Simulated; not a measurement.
# How much do the gradients of KMg3AlSi3O10F2 depend on the method?

Cell: a Materials Project structure (computed, not necessarily an observed phase), atoms as given.

```
CELL_PARAMETERS angstrom
5.29451 0.00000 0.00000
2.64425 4.58773 0.00000
0.84892 1.55219 10.00175
ATOMIC_POSITIONS crystal
K 0.00126 0.50604 0.98001
Mg 0.66030 0.66698 0.50603
Mg 0.33644 0.32707 0.50527
Mg 0.00086 0.00229 0.50504
Al 0.33362 0.90835 0.77506
Si 0.66726 0.24000 0.77909
Si 0.66824 0.09012 0.22776
Si 0.33417 0.75503 0.22792
O 0.98817 0.99131 0.83441
O 0.00075 0.94916 0.16889
O 0.33282 0.96719 0.60036
O 0.66631 0.29552 0.61266
O 0.66984 0.03912 0.38852
O 0.33369 0.69883 0.38863
O 0.43728 0.13120 0.83452
O 0.57753 0.54226 0.83389
O 0.50673 0.93585 0.17065
O 0.49396 0.44286 0.16828
F 0.00038 0.63596 0.59419
F 0.99040 0.37487 0.39882
```

Atom numbers follow the list; atoms alike are taken as one site, whose name carries the number of the first.

First run. Method: Kohn–Sham DFT, PBE, plane waves and PAW, scalar-relativistic, 420 eV cutoff, Γ-centred 5×5×3 k-points, Fermi–Dirac smearing 0.02 eV.

```csv
site,atom,V_zz (10²¹ V/m²),η
K,1,0.86,0.07
Mg2,2,-1.07,0.88
Mg3,3,-1.25,0.76
Mg4,4,-1.27,0.95
Si6,6,1.49,0.00
Si7,7,-1.18,0.06
O9,9,5.57,0.33
O11,11,1.52,0.04
O12,12,5.11,0.02
O15,15,5.56,0.34
O16,16,5.59,0.33
O18,18,9.14,0.13
F19,19,-2.54,0.05
F20,20,-1.71,0.20
```

Second run. The same atoms and settings, except that the functional is r2SCAN and the cutoff is 500 eV.

Question: What does the second run give?

Answer: 

| site | atom | V_zz | η | change of V_zz |
| --- | --- | --- | --- | --- |
| K | 1 | 0.90 | 0.07 | +0.04 |
| Mg2 | 2 | -1.08 | 0.86 | -0.01 |
| Mg3 | 3 | -1.30 | 0.69 | -0.05 |
| Mg4 | 4 | -1.32 | 0.91 | -0.05 |
| Si6 | 6 | 1.49 | 0.00 | 0.00 |
| Si7 | 7 | -1.21 | 0.06 | -0.03 |
| O9 | 9 | 5.41 | 0.31 | -0.16 |
| O11 | 11 | 1.36 | 0.04 | -0.16 |
| O12 | 12 | 5.05 | 0.01 | -0.06 |
| O15 | 15 | 5.40 | 0.32 | -0.16 |
| O16 | 16 | 5.43 | 0.31 | -0.16 |
| O18 | 18 | 9.00 | 0.13 | -0.14 |
| F19 | 19 | -2.53 | 0.04 | +0.01 |
| F20 | 20 | -1.69 | 0.20 | +0.02 |

The largest change of V_zz is on O15, from 5.56 to 5.40. In per cent, |V_zz| changes by +6 on K, +1 to +4 on Mg, 0 to +3 on Si, -10 to -1 on O, -1 to 0 on F (all sites that start above 0.5). The table leaves out 6 of the 20 sites, with |V_zz| up to 9.25; their tensors move by 0.14 at most along any direction. The statements above cover all sites.

For the first run: At this cell the principal stresses reach 5 GPa in size with PBE, which can matter for small gradients. The largest force is 0.4 eV/Å, so the atoms aren't at the calculated equilibrium and relaxing them would move these values.
For the second run: With these PAW files V_zz is typically within 2 to 3 % of all-electron values, but misses above 10 % occur on Al.

Time and hardware: of two timed runs behind this (inputs of 20 atoms), the shorter took 54 s of wall time and the longer 1.7 min, on one thread of Intel Xeon 6975P-C (Granite Rapids). Launch command: `dft run input.yaml --threads 1 --pin off --max-ram 2560MiB --backend cpu --events-out ev --progress --plain --runs-dir out`. The hosts were shared with other jobs. The program was a development build.
